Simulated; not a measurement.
## BaIrO$_{3}$ from LDA upwards

The starting cell, a database entry at a slightly rescaled volume:

```yaml
crystal:
  lattice:
    - [4.09388, 0.00000, 0.00000]
    - [0.00000, 4.09388, 0.00000]
    - [0.00000, 0.00000, 4.09388]
  atoms:
    - { symbol: Ba, position: [0.50000, 0.50000, 0.50000] }
    - { symbol: Ir, position: [0.00000, 0.00000, 0.00000] }
    - { symbol: O, position: [0.00000, 0.50000, 0.00000] }
    - { symbol: O, position: [0.50000, 0.00000, 0.00000] }
    - { symbol: O, position: [0.00000, 0.00000, 0.50000] }
```

Atoms and cell were relaxed at zero pressure with plane-wave PAW DFT (one set of PAW datasets, made under PBE, for all functionals; 420 eV, r2SCAN 500 eV; 8×8×8 Γ-centred mesh, fermi-dirac occupations of width 0.100 eV; no spin polarisation, no spin-orbit coupling, no dispersion correction), keeping the symmetry (Pm-3m, No. 221).

Problem. Which functional gives the smallest cell, and how wide is the spread?

Solution. The relaxed conventional cells:

| functional | a (Å) | volume (Å³/atom) | formation energy (eV/atom) |
| --- | --- | --- | --- |
| LDA | 3.967 | 12.49 | -1.874 |
| PBEsol | 4.004 | 12.83 | -1.592 |
| PBE | 4.062 | 13.41 | -1.477 |
| r2SCAN | 4.028 | 13.07 | -1.708 |

LDA gives the smallest volume and PBE the largest, 7.4 % more, the usual order, since LDA overbinds and PBE's gradient terms loosen the lattice. PBEsol lies 2.8 % and r2SCAN 4.6 % over LDA. The formation energies span 0.40 eV an atom, lowest under LDA.

Caveats: each relaxation keeps the start's symmetry, so a distorted cell may lie lower; computed cells are at 0 K with fixed nuclei; no spin-orbit coupling, which moves formation energies of heavy elements; formation energies are at zero smearing against the elements' usual phases under the same functional, gases as free molecules, uncorrected; no spin was allowed, so a state with moments may lie lower.

Cost: 5 timed runs behind this (inputs of 5 atoms) needed 27 to 49 s of wall time each (median 31 s), on 2 threads of Arm Neoverse N1. Launch command: `dft run input.yaml --threads 2 --pin off --max-ram 5632MiB --backend cpu --events-out ev --progress --plain --runs-dir out`. The hosts were shared, so the times are rough. The program was a development build.
